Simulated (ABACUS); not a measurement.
The system is Mg2Ge.

```
CELL_PARAMETERS angstrom
0.00000 3.18900 3.18900
3.18900 0.00000 3.18900
3.18900 3.18900 0.00000
ATOMIC_POSITIONS crystal
Ge 0.00000 0.00000 0.00000
Mg 0.75000 0.75000 0.75000
Mg 0.25000 0.25000 0.25000
```

```yaml
Program: ABACUS 3.10.1
Task: relaxation of cell and atoms
Functional: LDA
Potentials_or_basis: PseudoDojo NC SR 0.4.1 LDA standard
Cutoff: 1143 eV
Density_cutoff: 4572 eV
Basis: plane waves
k_mesh: 6 × 6 × 6
Occupations: fermi-dirac, width 0.05 eV
Spin: no spin polarisation
```

At the start: pressure -2.2 GPa; volume 21.62 Å³/atom.

Task: How do energy, volume and symmetry change on relaxing?

Result: Over 3 steps the energy falls by 6.5 meV/atom and the volume is 20.69 Å³/atom (-4.3 %); space group Fm-3m (No. 225, to 0.05 Å).

Step by step:
```tsv
step	energy change (eV)	largest force (eV/Å)	pressure (GPa)	volume (Å³)
1	0.0000	0.0000	-2.24	64.86
2	-0.0178	0.0000	-0.72	62.93
3	-0.0196	0.0000	0.04	62.08
```

Final structure:
```cif
data_structure
_symmetry_space_group_name_H-M 'P 1'
_symmetry_Int_Tables_number 1
_cell_length_a 4.4445
_cell_length_b 4.4445
_cell_length_c 4.4445
_cell_angle_alpha 60.000
_cell_angle_beta 60.000
_cell_angle_gamma 60.000
_cell_volume 62.08
loop_
_atom_site_label
_atom_site_type_symbol
_atom_site_fract_x
_atom_site_fract_y
_atom_site_fract_z
_atom_site_occupancy
Ge1 Ge 0.00000 0.00000 0.00000 1
Mg1 Mg 0.75000 0.75000 0.75000 1
Mg2 Mg 0.25000 0.25000 0.25000 1
```

Run time: the LDA cell relaxation behind this (3 atoms in its input) took 43 s on 4 MPI ranks of AMD EPYC 7R43 (Zen 3). The host was shared with other jobs, which can slow a run.
